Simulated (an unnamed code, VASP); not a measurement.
This is a calculation of CuCl for VASP 6.6.1.

The input INCAR:

```
PREC = Accurate
ENCUT = 520
EDIFF = 1E-7
ISMEAR = -1
SIGMA = 0.05
LREAL = False
LASPH = True
NELM = 100
ALGO = Normal
ISIF = 2
LWAVE = False
LCHARG = False
GGA = PE
NBANDS = 26
```

Contents of KPOINTS:

```
Automatic mesh
0
Gamma
  8 8 4
```

File POSCAR:

```
CuCl
1.0
    3.8301816851      0.0000000000      0.0000000000
   -1.9150908425      3.3170346404      0.0000000000
    0.0000000000      0.0000000000      6.2889428180
Cu Cl
2 2
Direct
    0.6666666667      0.3333333333      0.5000000000
    0.3333333333      0.6666666667      0.0000000000
    0.6666666667      0.3333333333      0.8850000000
    0.3333333333      0.6666666667      0.3850000000
```

Potentials or basis: VASP PAW PBE potentials, release 64 (Cu, Cl).

Launch:

```bash
$ cat potpaw_PBE.64/Cu/POTCAR potpaw_PBE.64/Cl/POTCAR > POTCAR
$ mpirun -np 1 vasp_std > vasp.out
```

Question: Translate it to the unnamed code. Potentials there: unnamed-code PAW.

Answer: As run (the cutoff follows the program's own potentials):

The input input.yaml:

```yaml
crystal:
  lattice:
    - [3.8301816851, 0.0, 0.0]
    - [-1.9150908425, 3.3170346404, 0.0]
    - [0.0, 0.0, 6.288942818]
  atoms:
    - { symbol: Cu, position: [0.6666666667, 0.3333333333, 0.5] }
    - { symbol: Cu, position: [0.3333333333, 0.6666666667, 0.0] }
    - { symbol: Cl, position: [0.6666666667, 0.3333333333, 0.885] }
    - { symbol: Cl, position: [0.3333333333, 0.6666666667, 0.385] }
hamiltonian:
  xc: pbe
  pseudopotentials: { kind: paw }
kpoints:
  mp_grid: { grid: [8, 8, 4] }
scf:
  occupations: { method: fermi_dirac, width: 0.05 }
output:
  forces: true
  stress: true
  eigenvalues: true
```

Potentials or basis: unnamed-code PAW.

Run with:

```bash
$ dft run input.yaml --threads 2 --pin off --max-ram 5120MiB --backend cpu --events-out ev --progress --plain --runs-dir out
```

Both were run:

|  | VASP | unnamed code | unnamed code less VASP |
| --- | --- | --- | --- |
| gap on the k mesh at the Fermi level (eV) | 0.55 | 0.54 | -0.005 |
| least direct gap on the mesh (eV) | 0.55 | 0.54 | -0.005 |
| pressure (GPa) | 0.3 | 0.1 | -0.10 |
| largest component of the traceless stress (GPa) | 0.72 | 0.69 | -0.029 |
| rms of the force components (eV/Å) | 0.060 | 0.057 | -0.0021 |

Atom by atom the forces differ by 0.002 eV/Å (rms over components). The two sets of potentials don't hold the same shells in valence.

Run times:

- unnamed code: 5 s of wall time on 2 threads of an Intel Xeon at 2.7 GHz, started by `dft run input.yaml --threads 2 --pin off --max-ram 5120MiB --backend cpu --events-out ev --progress --plain --runs-dir out`.

Each time is that of a single run on a host shared with other jobs, which can slow it. A run may also have computed things that aren't shown. The unnamed code was a development build. These times show the scale of the cost.
